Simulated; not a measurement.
## Deforming TiPd

```xyz
2
Lattice="3.1800 0.0000 0.0000 0.0000 3.1800 0.0000 0.0000 0.0000 3.1800" Properties=species:S:1:pos:R:3 pbc="T T T"
Ti    1.5900    1.5900    1.5900
Pd    0.0000    0.0000    0.0000
```

Atoms are numbered in the order listed.

The cell is COD entry 1523469, as deposited and not checked against the literature; nothing was relaxed.

Spin polarisation is left out, and whether a magnetic state lies lower isn't shown here.

Method: DFT, PBE, all-electron PAW with datasets made for the crystal, scalar-relativistic.

Sampling and basis: a Γ-centred 13×13×13 k mesh, Fermi–Dirac smearing of 0.08 eV, cutoff 260 eV (chosen by the program for this cell), no spin polarisation.

The unchanged cell is at -0.46 GPa.

In a metal, stresses and small energies carry noise from the k mesh.

x, y and z are the Cartesian axes of the cell as listed; fractional coordinates follow a strain, and an engineering shear is twice the off-diagonal strain component.

With xy engineering shear strain of +4 %: energy change +4 meV/atom; stress change (xx, yy, zz, yz, xz, xy) 0.21, 0.21, 0.10, 0.00, 0.00, -1.84 GPa, compression positive.

(1) With this change (equal xy, yz and zx engineering shear strains of -3 %), what becomes of the energy and stress?

## Answers

(1) Energy change +7 meV/atom; stress change (xx, yy, zz, yz, xz, xy) 0.31, 0.31, 0.31, 1.55, 1.55, 1.55 GPa, compression positive.

Time and hardware: 3 timed runs behind this (inputs of 2 atoms) took 13 to 27 s of wall time each, on one thread of Arm Neoverse V2. Launch command: `dft run input.yaml --threads 1 --pin off --max-ram 2048MiB --backend cpu --events-out ev --progress --plain --runs-dir out`. The hosts were shared, and the program was a development build.
